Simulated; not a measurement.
# Si: a jump of Li

Method: DFT PBE, scalar-relativistic, plane waves, PAW. (420 eV cutoff, 2×2×2 k-mesh, shifted by half a step, Gaussian smearing of 0.02 eV, no spin polarisation)

In a supercell of 32 host sites, interstitial Li hops to an equivalent place, moving 2.37 Å between the relaxed ends. Climbing-image nudged elastic band at fixed cell with images 0 (start) to 6 (end), the path measured over all atoms, converged to 0.05 eV/Å; the order of the saddle wasn't checked, and the small cell leaves errors of about a tenth of an eV.

Command:

```bash
dft run input.yaml --threads 4 --pin off --max-ram 10240MiB --backend cpu --events-out ev --progress --plain --runs-dir out
```

Input:

```yaml
crystal:
  lattice:
    - [5.470093659, -5.470093659, -5.470093659]
    - [-5.470093659, -5.470093659, 5.470093659]
    - [-5.470093659, 5.470093659, -5.470093659]
  atoms:
    - { symbol: Si, position: [0.5000108289, 0.7509321692, 0.0003819521] }
    - { symbol: Si, position: [0.5000079186, 0.0003912, 0.7509372368] }
    - { symbol: Si, position: [0.4998584784, 0.241293773, 0.5000047626] }
    - { symbol: Si, position: [0.2490707376, 0.7494520356, 0.2490583131] }
    - { symbol: Si, position: [0.4998318465, 0.4999829812, 0.2412750608] }
    - { symbol: Si, position: [0.2507492058, -0.0003888675, -0.0003941325] }
    - { symbol: Si, position: [0.2490700469, 0.2490654782, 0.7494382218] }
    - { symbol: Si, position: [0.0002847931, 0.750996206, 0.4999997461] }
    - { symbol: Si, position: [0.2411464367, 0.5000122038, 0.5000002539] }
    - { symbol: Si, position: [-0.0003717138, -0.0003738745, 0.2505584943] }
    - { symbol: Si, position: [-0.0003726723, 0.2505488087, -0.0003856113] }
    - { symbol: Si, position: [0.7585600679, 0.7587090203, 0.7587308665] }
    - { symbol: Si, position: [0.0002853419, 0.5000018437, 0.751005791] }
    - { symbol: Si, position: [0.751139627, 0.0003882913, 0.5000012209] }
    - { symbol: Si, position: [0.7492806652, 0.2489929709, 0.2489908785] }
    - { symbol: Si, position: [0.7511450741, 0.5000064965, 0.000397424] }
    - { symbol: Si, position: [0.2499991172, 0.7499385579, -4.9761e-06] }
    - { symbol: Si, position: [0.2499906398, 1.0000025974, 0.7499331966] }
    - { symbol: Si, position: [0.2487679514, 0.2489024621, 0.4999977863] }
    - { symbol: Si, position: [6.04846e-05, 0.7500718368, 0.2500685577] }
    - { symbol: Si, position: [0.2487523007, 0.5000048748, 0.2488891493] }
    - { symbol: Si, position: [1.0064466476, 1.0062926214, 1.0062945446] }
    - { symbol: Si, position: [6.15724e-05, 0.2500659903, 0.7500640663] }
    - { symbol: Si, position: [0.7510069281, 0.7510488301, 0.5000067169] }
    - { symbol: Si, position: [-0.0065346027, 0.4999907489, 0.4999988723] }
    - { symbol: Si, position: [0.7499936965, 0.9999981563, 0.2499356712] }
    - { symbol: Si, position: [0.7500008828, 0.2499408613, 5.188e-07] }
    - { symbol: Si, position: [0.4998660833, 0.7511173847, 0.751110296] }
    - { symbol: Si, position: [0.7510108325, 0.4999917674, 0.7510541547] }
    - { symbol: Si, position: [0.500149167, 0.9937048356, 0.4999977644] }
    - { symbol: Si, position: [0.4999591193, 0.2489345859, 0.2489495733] }
    - { symbol: Si, position: [0.5001507183, 0.4999958661, -0.006295248] }
    - { symbol: Li, position: [0.5000066415, 0.4999918455, 0.5000045157] }
basis:
  ecutwfc: 420
  xc_grid: 2
kpoints:
  mp_grid: { grid: [2, 2, 2], shift: [0.5, 0.5, 0.5] }
hamiltonian:
  xc: pbe
scf:
  occupations: { method: gaussian, width: 0.02 }
output:
  forces: true
neb:
  images: 5
  f_tol: 0.05
  max_iterations: 70
  order_check: false
  final_atoms:
    - { symbol: Si, position: [0.4999340097, 0.7499384276, -6.40663e-05] }
    - { symbol: Si, position: [0.5000591387, -8.828e-07, 0.7499994812] }
    - { symbol: Si, position: [0.5010654141, 0.2500408807, 0.5010504267] }
    - { symbol: Si, position: [0.2500092511, 0.7565346027, 0.2500011277] }
    - { symbol: Si, position: [0.5010975379, 0.5012320486, 0.2500022137] }
    - { symbol: Si, position: [0.2500082326, -0.0010108325, -0.0010541547] }
    - { symbol: Si, position: [0.2500041339, 0.2498492817, 0.756295248] }
    - { symbol: Si, position: [-7.18368e-05, 0.7499395154, 0.4999314423] }
    - { symbol: Si, position: [0.2499951252, 0.5012476993, 0.5011108507] }
    - { symbol: Si, position: [-0.0010488301, -0.0010069281, 0.2499932831] }
    - { symbol: Si, position: [-0.0011173847, 0.2501339167, -0.001110296] }
    - { symbol: Si, position: [0.7437073786, 0.7435533524, 0.7437054554] }
    - { symbol: Si, position: [6.14421e-05, 0.5000008828, 0.7500049761] }
    - { symbol: Si, position: [0.7500018437, 6.3035e-06, 0.5000643288] }
    - { symbol: Si, position: [0.7562951644, 0.249850833, 0.2500022356] }
    - { symbol: Si, position: [0.7499974026, 0.5000093602, 6.68034e-05] }
    - { symbol: Si, position: [0.2499981563, 0.7497146581, -0.001005791] }
    - { symbol: Si, position: [0.2499935035, 0.9988549259, 0.749602576] }
    - { symbol: Si, position: [0.2500170188, 0.2501681535, 0.5087249392] }
    - { symbol: Si, position: [-0.000996206, 0.7497152069, 0.2500002539] }
    - { symbol: Si, position: [0.2499877962, 0.5088535633, 0.2499997461] }
    - { symbol: Si, position: [0.9912909797, 0.9914399321, 0.9912691335] }
    - { symbol: Si, position: [-0.0009321692, 0.2499891711, 0.7496180479] }
    - { symbol: Si, position: [0.7503738745, 0.7503717138, 0.4994415057] }
    - { symbol: Si, position: [0.0005479644, 0.5009292624, 0.5009416869] }
    - { symbol: Si, position: [0.7496117087, 0.998860373, 0.2499987791] }
    - { symbol: Si, position: [0.7496088, 0.2499920814, -0.0009372368] }
    - { symbol: Si, position: [0.4994511913, 0.7503726723, 0.7503856113] }
    - { symbol: Si, position: [0.7503888675, 0.4992507942, 0.7503941325] }
    - { symbol: Si, position: [0.5010070291, 1.0007193348, 0.5010091215] }
    - { symbol: Si, position: [0.508706227, 0.2501415216, 0.2499952374] }
    - { symbol: Si, position: [0.5009345218, 0.5009299531, 0.0005617782] }
    - { symbol: Li, position: [0.2500081545, 0.2499933585, 0.2499954843] }
```

Course of the band:

| iteration | largest band force (eV/Å) | climbing image | energies over image 0 (eV) |
| --- | --- | --- | --- |
| 1 | 0.752 | none | 0.000 0.200 0.544 0.707 0.544 0.200 0.000 |
| 2 | 0.249 | 3 | 0.000 0.161 0.454 0.594 0.454 0.161 0.000 |
| 3 | 0.015 | 3 | 0.000 0.158 0.445 0.581 0.445 0.158 0.000 |

Final band:

```
image path (Å) E − E(0) (eV) Li x (Å) Li y (Å) Li z (Å) force on Li (eV/Å)
    0      0.00          0.000    -2.735    -2.735    -2.735                0.01
    1      0.40          0.158    -2.511    -2.511    -2.511                0.67
    2      0.80          0.445    -2.282    -2.282    -2.282                0.61
    3      1.20          0.581    -2.051    -2.051    -2.051                0.00
    4      1.60          0.445    -1.821    -1.821    -1.821                0.61
    5      1.99          0.158    -1.591    -1.591    -1.591                0.67
    6      2.39          0.000    -1.367    -1.368    -1.368                0.01
```

Barrier 0.58 eV. It took 2.3 min on 4 threads of Intel(R) Xeon(R) Platinum 8488C (Sapphire Rapids) (shared host), peak memory 2.8 GiB.